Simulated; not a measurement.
All numbers below come from DFT PBE, scalar-relativistic, plane waves, PAW. Settings: cutoff 420 eV, Γ-centred meshes spaced at most about 0.3 Å⁻¹ (2π included), Gaussian smearing. No spin polarisation.

These are static total energies at zero pressure.

Compare these two cells of AlIn₂N₃, each relaxed at this level.

A. Space group P3m1 (No. 156), trigonal, a = 3.411 Å, c = 8.450 Å. Around Al lie 1 N at 1.87 Å and 3 N at 2.04 Å; In on its first site is surrounded by 4 N at 2.14–2.16 Å; In on its second site is surrounded by 4 N at 2.14–2.21 Å; N on its first site is surrounded by 4 In at 2.14–2.16 Å; N on its second site has 3 Al at 2.04 Å and 1 In at 2.21 Å; 1 more site not described.

B. Space group Cmc2_1 (No. 36), orthorhombic, a = 10.291 Å, b = 5.923 Å, c = 5.500 Å. Around Al lie 4 N at 1.91–1.92 Å; In is surrounded by 4 N at 2.18–2.19 Å; around N on a site of symmetry 1 lie 1 Al at 1.91 Å and 3 In at 2.18–2.19 Å; N on a site of symmetry m has 2 Al at 1.91–1.92 Å and 2 In at 2.19 Å.

Question: Which form is favoured at zero pressure, and by what margin per atom?

Answer: B is lower, by 103 meV/atom. A has Al and In ordered on zinc blende sites, space group P3m1 (No. 156), 14.2 Å³/atom and a gap of 0.27 eV on its mesh; B has Al and In ordered on wurtzite sites, space group Cmc2_1 (No. 36), 14.0 Å³/atom and a gap of 0.88 eV. Origin: A, invented; B, reached from a Materials Project cell.

Kohn–Sham gaps at this level usually fall short of measured ones. Cells relaxed within their symmetry can be saddle points.
